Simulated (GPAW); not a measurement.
Crystal: Rb.

```
Rb
1.0
    -2.72568    2.72568    2.72568
     2.72568   -2.72568    2.72568
     2.72568    2.72568   -2.72568
Rb
1
Direct
  0.00000 0.00000 0.00000
```

The cell isn't the ideal one: volume scaled by 0.92.

- Program: GPAW 26.7.0
- Task: relaxation of cell and atoms
- Functional: revPBE
- Dispersion: D3
- Potentials or basis: the program's PAW data sets (release 1.2.1) made for this functional
- Cutoff: 600 eV
- Basis: pw
- k mesh: 7 × 7 × 7
- Occupations: fermi-dirac, width 0.05 eV
- Spin: no spin polarisation

At the start: pressure 0.6 GPa; volume 81.00 Å³/atom.

Task: Where does the relaxation end?

Result: Over 3 steps the energy falls by 20.2 meV/atom and the volume is 91.67 Å³/atom (+13.2 %); space group Im-3m (No. 229, to 0.05 Å).

The path:
```
step  energy change (eV)  largest force (eV/Å)  pressure (GPa)  volume (Å³)
   1              0.0000                0.0000            0.60        81.00
   2             -0.0039                0.0000            0.53        82.07
   3             -0.0202                0.0000            0.02        91.67
```

Final structure:
```yaml
crystal:
  lattice:
    - [-2.84049, 2.84049, 2.84049]
    - [2.84049, -2.84049, 2.84049]
    - [2.84049, 2.84049, -2.84049]
  atoms:
    - { symbol: Rb, position: [0.00000, 0.00000, 0.00000] }
```

Caveat: the real-space grid changes only in steps as the cell moves; pairwise dispersion overbinds metals, which lowers pressure and volume.

The revPBE+D3 cell relaxation behind this took 31 s of wall time on one thread of Arm Neoverse V2. The host was shared, so the time is rough.
